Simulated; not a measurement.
# A run on Hf₂S that went wrong

The input below was meant for crystalline Hf₂S, with PBE, plane waves and PAW.

```yaml
crystal:
  lattice:
    - [3.3742737662, 0.0, 0.0]
    - [-1.6871368831, 2.9222068008, 0.0]
    - [0.0, 0.0, 11.71740703]
  atoms:
    - { symbol: Hf, position: [0.0, 0.0, 0.25] }
    - { symbol: Hf, position: [0.3333333333, 0.6666666667, 0.39981164] }
    - { symbol: Hf, position: [0.6666666667, 0.3333333333, 0.60018836] }
    - { symbol: Hf, position: [0.3333333333, 0.6666666667, 0.10018836] }
    - { symbol: S, position: [0.0, 0.0, 0.75] }
    - { symbol: S, position: [0.6666666667, 0.3333333333, 0.89981164] }
basis:
  ecutwfc: 420
kpoints:
  mp_grid: { grid: [12, 12, 4] }
hamiltonian:
  xc: pbe
scf:
  occupations: { method: gaussian, width: 0.1 }
  max_iter: 88
output:
  forces: true
  stress: true
  eigenvalues: true
```

Command:

```bash
dft run input.yaml --threads 1 --pin off --max-ram 2560MiB --backend cpu --events-out ev --progress --plain --runs-dir out
```

Output, shortened (HF is the Harris–Foulkes energy, dr2 the density residual in eV):

```text
Pseudopotential: Hf, paw, valence charge 26, recommended cutoff 420 eV (normal)
Pseudopotential: S, paw, valence charge 6, recommended cutoff 420 eV (normal)
Crystal: 6 atoms, lattice volume = 115.537 Å³
Basis set: ecut = 420 eV, 2271 PW (Γ), exchange–correlation on 48×48×160 points (8 copies of the dense FFT grid, shifted against one another)
Bands: 70, of which v1, the nominal top of the filled ones, is band 58 counted from 1 (57 counted from 0)
Symmetry: 6 space group operations
Space group: P3m1 (ITA 156), of the structure as read, at distance tolerance 4.9e-5 Å
k-points: 69 of 576 (time reversal used)
Initial density: superposition of atomic densities, corrected by the library's trained network
SCF iter   1: HF=-64687.449366 eV  Δρ=1.21e-2  dr2=2.10e0
SCF iter   2: HF=-64687.399566 eV  Δρ=6.77e-3  dr2=7.21e-1
SCF iter   3: HF=-64687.374655 eV  Δρ=1.62e-3  dr2=2.30e-2
SCF iter   4: HF=-64687.372343 eV  Δρ=1.10e-3  dr2=4.92e-3
   ...
SCF iter   9: HF=-64687.371609 eV  Δρ=1.22e-5  dr2=2.01e-7
SCF iter  10: HF=-64687.371609 eV  Δρ=6.56e-6  dr2=6.51e-8
SCF iter  11: F=-64687.371609 eV  HF=-64687.371609 eV  Δρ=3.45e-6  dr2=2.14e-8
SCF 1 converged in 11 iterations: F = -64687.371609 eV  dr2 = 2.14e-8
SCF converged after 11 iterations
Free energy (F): -64687.371609 eV
E sigma→0 (E₀):  -64687.357169 eV
Entropy (-TS):   -0.028880 eV (-4.813 meV/atom)
Fermi energy:    17.439332 eV
--- Forces (eV/Å), atoms counted from 1 ---
  atom   1  Hf    -0.00000000     0.00000000     0.69448958
  atom   2  Hf    -0.00000000     0.00000000     3.22762450
  atom   3  Hf    -0.00000000    -0.00000000     1.53511261
  atom   4  Hf     0.00000000    -0.00000000    -6.91513446
  atom   5  S      0.00000000     0.00000000    -2.70302167
  atom   6  S     -0.00000000    -0.00000000     4.16090178
--- Stress (GPa, compression-positive) ---
       10.289800       0.000000      -0.000000
        0.000000      10.289800      -0.000000
       -0.000000      -0.000000      16.082576
  P = ⅓ Tr σ = 12.2207 GPa (122.207 kbar)
```

Problem. The run converged, but its numbers aren't those of the intended crystal and state. Why?

Solution. The fault is two atoms' positions swapped. Two unlike atoms sit on each other's sites. The cure is the atoms on their own sites.

Mended input, as a difference (which also takes the iteration limit of the reference run):

```diff
 crystal:
   atoms:
-    - { symbol: Hf, position: [0.0, 0.0, 0.25] }
+    - { symbol: Hf, position: [0.66666667, 0.33333333, 0.89981164] }
-    - { symbol: S, position: [0.6666666667, 0.3333333333, 0.89981164] }
+    - { symbol: S, position: [0.0, 0.0, 0.25] }
 scf:
-  max_iter: 88
```

Result of the mended run: a pressure of 2.19 GPa, a largest force of 0.086 eV/Å, no gap. The faulty run's energy lay 1.39 eV per atom higher.

The mended run took 31 s on 1 thread of Intel(R) Xeon(R) Platinum 8259CL CPU @ 2.50GHz (Skylake/Cascade Lake), with other jobs on the host, peak memory 0.63 GiB.